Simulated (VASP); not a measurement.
The system is SrCu2As2.

```
Sr As Cu
1.0
    -2.09277    2.09277    5.41093
     2.09277   -2.09277    5.41093
     2.09277    2.09277   -5.41093
Sr As Cu
1 2 2
Cartesian
  0.0000 0.0000 0.0000
  0.0000 0.0000 4.0070
  0.0000 0.0000 6.8149
  0.0000 2.0928 2.7055
  2.0928 0.0000 2.7055
```

The cell is a database's computed one.

```yaml
Program: VASP 6.6.1
Task: relaxation of cell and atoms
Functional: LDA
Potentials_or_basis: VASP PAW LDA potentials, release 64 (Sr_sv, As, Cu)
Cutoff: 600 eV
k_mesh: 7 × 7 × 7
Occupations: fermi-dirac, width 0.05 eV
Spin: no spin polarisation
```

At the start: pressure -4.5 GPa; volume 18.96 Å³/atom.

**Question.** Where does the relaxation end?

**Answer.** Over 11 steps the energy falls by 16.5 meV/atom and the volume is 17.93 Å³/atom (-5.4 %); space group I4/mmm (No. 139, to 0.05 Å).

Step by step:
```csv
step,energy change (eV),largest force (eV/Å),pressure (GPa),volume (Å³)
1,0.0000,0.1537,-4.52,94.79
2,-0.0635,0.2499,2.32,87.64
3,-0.0781,0.1147,0.01,89.69
4,-0.0801,0.0683,0.00,89.62
5,-0.0818,0.0390,0.01,89.47
6,-0.0818,0.0355,0.00,89.48
7,-0.0821,0.0229,0.06,89.48
8,-0.0824,0.0047,0.13,89.47
9,-0.0824,0.0011,0.15,89.47
10,-0.0824,0.0080,-0.15,89.79
11,-0.0824,0.0036,0.00,89.63
```

Final structure:
```
CELL_PARAMETERS angstrom
-2.03604 2.03604 5.40535
2.03604 -2.03604 5.40535
2.03604 2.03604 -5.40535
ATOMIC_POSITIONS crystal
Sr 0.00000 0.00000 0.00000
As 0.37082 0.37082 0.00000
As 0.62918 0.62918 0.00000
Cu 0.75000 0.25000 0.50000
Cu 0.25000 0.75000 0.50000
```

Time and hardware: the LDA cell relaxation behind this (5 atoms in its input) took 22 min of wall time on one MPI rank of Intel Xeon Platinum 8559C (Emerald Rapids). Command: `mpirun -np 1 vasp_std > vasp.out`. The host was shared with other jobs, which can slow a run.
